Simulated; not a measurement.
# LaPtGe: the cost of one run

Computed with an electronic-structure code (DFT r²SCAN, scalar-relativistic, plane waves, PAW (the target; the first runs use scalar-relativistic PBE), unless a step's input says otherwise).

1 further run of the same task is left out (it didn't finish). Runs told in other sessions of the task aren't counted.

## Step 1: Starting point

The structure is tetragonal, space group I4_1md (No. 109). The conventional cell has a = 4.279 Å, b = 4.279 Å, c = 15.083 Å, α = 90.00°, β = 90.00°, γ = 90.00°. Around Ge (site symmetry 2mm) lie 3 Pt at 2.49 to 2.50 Å. Around La (site symmetry 2mm) lie 6 Ge at 3.26 to 3.33 Å and 6 Pt at 3.28 to 3.29 Å. Pt (site symmetry 2mm) is surrounded by 3 Ge at 2.49 to 2.50 Å.

Structure file:

```cif
data_structure
_symmetry_space_group_name_H-M 'P 1'
_symmetry_Int_Tables_number 1
_cell_length_a 8.1258
_cell_length_b 8.1258
_cell_length_c 8.1258
_cell_angle_alpha 149.465
_cell_angle_beta 149.465
_cell_angle_gamma 43.727
_cell_volume 138.11
loop_
_atom_site_label
_atom_site_type_symbol
_atom_site_fract_x
_atom_site_fract_y
_atom_site_fract_z
_atom_site_occupancy
Ge1 Ge 0.66914 0.16914 0.50000 1
Ge2 Ge 0.91914 0.91914 0.00000 1
La1 La 0.24988 0.74988 0.50000 1
La2 La 0.49988 0.49988 0.00000 1
Pt1 Pt 0.83497 0.33497 0.50000 1
Pt2 Pt 0.08497 0.08497 0.00000 1
```

## Step 2: Full relaxation (PBE, 6×6×6 mesh)

Input file input.yaml:

```yaml
crystal:
  lattice:
    - [-2.13972037, 2.13972037, 7.54132906]
    - [2.13972037, -2.13972037, 7.54132906]
    - [2.13972037, 2.13972037, -7.54132906]
  atoms:
    - { symbol: Ge, position: [0.66914145, 0.16914145, 0.5] }
    - { symbol: Ge, position: [0.91914145, 0.91914145, 0.0] }
    - { symbol: La, position: [0.24988497, 0.74988497, 0.5] }
    - { symbol: La, position: [0.49988497, 0.49988497, 0.0] }
    - { symbol: Pt, position: [0.83497258, 0.33497258, 0.5] }
    - { symbol: Pt, position: [0.08497258, 0.08497258, 0.0] }
basis:
  ecutwfc: 420
  ecutrho_ratio: 4
kpoints:
  mp_grid: { grid: [6, 6, 6] }
hamiltonian:
  xc: pbe
scf:
  occupations: { method: gaussian, width: 0.05 }
output:
  forces: true
  stress: true
  eigenvalues: true
relax:
  f_tol: 0.03
  max_steps: 60
  cell: { stress_tol: 0.3 }
```

Command:

```sh
$ dft run input.yaml --threads 4 --pin off --max-ram 7168MiB --backend cpu --events-out ev --progress --plain --runs-dir out
```

Q: Estimate wall time and peak memory on 4 threads of AMD EPYC 7R43 (Zen 3), shared host.

About 23 s, with a peak of 0.65 GiB.
